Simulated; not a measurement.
**LiNbO₂ under uniaxial strain: field gradients at the nuclei**

Cell: a measured structure from the Crystallography Open Database (COD), its atoms then relaxed with PBE in this cell.

```
CELL_PARAMETERS angstrom
2.92100 0.00000 0.00000
-1.46050 2.52966 0.00000
0.00000 0.00000 10.45900
ATOMIC_POSITIONS crystal
Li 0.00000 0.00000 0.00000
Li 0.00000 0.00000 0.50000
Nb 0.33333 0.66667 0.75000
Nb 0.66667 0.33333 0.25000
O 0.33333 0.66667 0.12329
O 0.66667 0.33333 0.62329
O 0.33333 0.66667 0.37671
O 0.66667 0.33333 0.87671
```

Sites (sets of like atoms) are named by element and the number of their first atom in this list.

All values are calculated (DFT, PBE, plane waves and PAW, scalar-relativistic, collinear spin, 420 eV cutoff, Γ-centred 12×12×3 k-points, Fermi–Dirac smearing 0.02 eV), not measured. Start moments as typed (μB): 2 on each Nb, none on the rest.

The cell is stretched along z (the third Cartesian axis of the run's cell), x and y held, and the ions relax again each time.

| strain along z (%) | Li: V along z (10²¹ V/m²) | Nb: V along z (10²¹ V/m²) | O: V along z (10²¹ V/m²) |
| --- | --- | --- | --- |
| -3 | ? | ? | ? |
| -2 | 0.05 | 4.37 | -2.10 |
| -1 | 0.04 | 4.32 | -1.95 |
| 0 | 0.02 | 4.26 | -1.80 |
| +1 | 0.01 | 4.20 | -1.65 |
| +2 | 0.00 | 4.15 | -1.50 |
| +3 | -0.02 | 4.10 | -1.36 |

Task: Estimate the row at -3 % from the others.

Result: Li: 0.07; Nb: 4.43; O: -2.25. Worked for Li: a straight line through the other 6 rows has a slope of -0.014 × 10²¹ V/m² per per cent of strain and gives 0.07 at -3 %, against 0.07 from the run; the response is too small for these digits to tell its shape. Worked for Nb: a straight line through the other 6 rows has a slope of -0.054 × 10²¹ V/m² per per cent of strain and gives 4.42 at -3 %, against 4.43 from the run, so the response is nearly linear here. For ⁹³Nb that is 0.42 MHz of C_Q per per cent.

Without spin–orbit coupling (the program notes it for Nb) the gradients can shift by some per cent, and by up to a factor of two, as the program warns. The start moments die out, and the run ends without spin.

Timing: 7 timed runs behind this (inputs of 8 atoms) took 22 to 27 s of wall time each (median 24 s), on one thread of Intel Xeon Platinum 8488C (Sapphire Rapids). Launch command: `dft run input.yaml --threads 1 --pin off --max-ram 3072MiB --backend cpu --events-out ev --progress --plain --runs-dir out`. The hosts were shared, and the program was a development build.
